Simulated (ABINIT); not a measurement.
The system is Se.

```
CELL_PARAMETERS angstrom
4.36620 0.00000 0.00000
-2.18310 3.78124 0.00000
0.00000 0.00000 4.95360
ATOMIC_POSITIONS crystal
Se 0.77460 0.77460 0.00000
Se 0.00000 0.22540 0.66667
Se 0.22540 0.00000 0.33333
```

```yaml
Program: ABINIT 10.8.3 (patched build)
Task: relaxation of cell and atoms
Functional: LDA
Potentials_or_basis: JTH PAW LDA v2.0
Cutoff: 408 eV
k_mesh: 5 × 5 × 4
Occupations: fermi-dirac, width 0.05 eV
Spin: no spin polarisation
```

At the start: pressure -1.2 GPa; volume 27.26 Å³/atom.

**Question.** Where does the relaxation end?

**Answer.** Over 15 steps the energy falls by 53.5 meV/atom and the volume is 22.96 Å³/atom (-15.8 %); space group P3_121 (No. 152, to 0.05 Å).

The path:
| step | energy change (eV) | largest force (eV/Å) | pressure (GPa) | volume (Å³) |
| --- | --- | --- | --- | --- |
| 1 | 0.0000 | 0.2442 | -1.24 | 81.78 |
| 2 | -0.0049 | 0.2422 | -1.21 | 81.47 |
| 3 | 0.0965 | 0.3775 | 11.40 | 59.94 |
| 4 | -0.1021 | 0.1571 | -0.40 | 74.66 |
| 5 | -0.1283 | 0.1434 | 0.46 | 71.67 |
| 6 | -0.1390 | 0.1012 | 1.73 | 68.35 |
| 7 | -0.1435 | 0.0624 | 1.23 | 68.80 |
| 8 | -0.1530 | 0.0890 | -0.10 | 69.30 |
| 9 | -0.1544 | 0.1161 | -0.28 | 69.16 |
| 10 | -0.1561 | 0.1276 | -0.38 | 68.94 |
| 11 | -0.1581 | 0.1113 | -0.38 | 68.78 |
| 12 | -0.1599 | 0.0598 | -0.24 | 68.76 |
| 13 | -0.1605 | 0.0108 | -0.06 | 68.85 |
| 14 | -0.1606 | 0.0003 | 0.00 | 68.88 |
| 15 | -0.1606 | 0.0000 | 0.00 | 68.89 |

Final structure:
```yaml
crystal:
  lattice:
    - [3.94048, 0.00000, 0.00000]
    - [-1.97024, 3.41256, 0.00000]
    - [0.00000, 0.00000, 5.12279]
  atoms:
    - { symbol: Se, position: [0.74378, 0.74378, 0.00000] }
    - { symbol: Se, position: [0.00000, 0.25622, 0.66667] }
    - { symbol: Se, position: [0.25622, 0.00000, 0.33333] }
```

Caveat: the volume moved by over 15 %; the volume moved by -16 % from the deposited cell, more than functionals usually miss.

A run of the LDA cell relaxation behind this (3 atoms in its input) took 37 s of wall time on 4 MPI ranks of Arm Neoverse V2. Launch command: `mpirun --bind-to none -np 4 abinit run.abi > log 2>&1`. The host was shared with other jobs.
